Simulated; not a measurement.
# GaN (P6_3mc), generalised stacking fault

Level of theory: DFT PBE, scalar-relativistic, plane waves, PAW. Cutoff 420 eV, Γ-centred 8×5×3 k-points, Gaussian smearing of 0.05 eV. No spin polarisation. Energies are free energies at this smearing, counted from the undisturbed cell; pressure is positive in compression.

Zero of the scan (relaxed at this level):

```
CELL_PARAMETERS angstrom
1.60921 -2.78724 0.00000
0.00000 0.00000 -5.24303
9.65529 5.57448 0.00000
ATOMIC_POSITIONS crystal
Ga 0.50000 0.00087 0.83333
Ga 0.00000 0.00087 0.08333
Ga 0.50000 0.00087 0.33333
Ga 0.00000 0.00087 0.58333
Ga 0.00000 0.50087 0.91667
Ga 0.50000 0.50087 0.16667
Ga 0.00000 0.50087 0.41667
Ga 0.50000 0.50087 0.66667
N 0.50000 0.62413 0.83333
N 0.00000 0.62413 0.08333
N 0.50000 0.62413 0.33333
N 0.00000 0.62413 0.58333
N 0.00000 0.12413 0.91667
N 0.50000 0.12413 0.16667
N 0.00000 0.12413 0.41667
N 0.50000 0.12413 0.66667
```

The cut lies on the cell's a–b face, a (1 0 0) plane (indices in the standard cell, whose axes needn't be the Cartesian ones shown) of area 16.87 Å², between layers 1.86 Å apart. Vector c is tilted by f times 1·a + 0·b (length 3.218 Å) with the atoms' Cartesian places fixed: one unrelaxed fault a cell.

| f | γ (mJ/m²) |
| --- | --- |
| 0.0000 | 0 |
| 0.1000 | 175 |
| 0.2000 | 690 |
| 0.3000 | 1440 |
| 0.4000 | 2145 |
| 0.5000 | 2440 |

Task: Predict the shear traction, the slope of γ along the slip (GPa) at each point.

Result:
```tsv
f	shear traction, the slope of γ along the slip (GPa)
0.0000	0.0
0.1000	10.9
0.2000	20.6
0.3000	24.5
0.4000	17.3
0.5000	0.0
```

Cost: 6 runs of about 7 core-minutes in all, on Arm Neoverse V1 (shared hosts).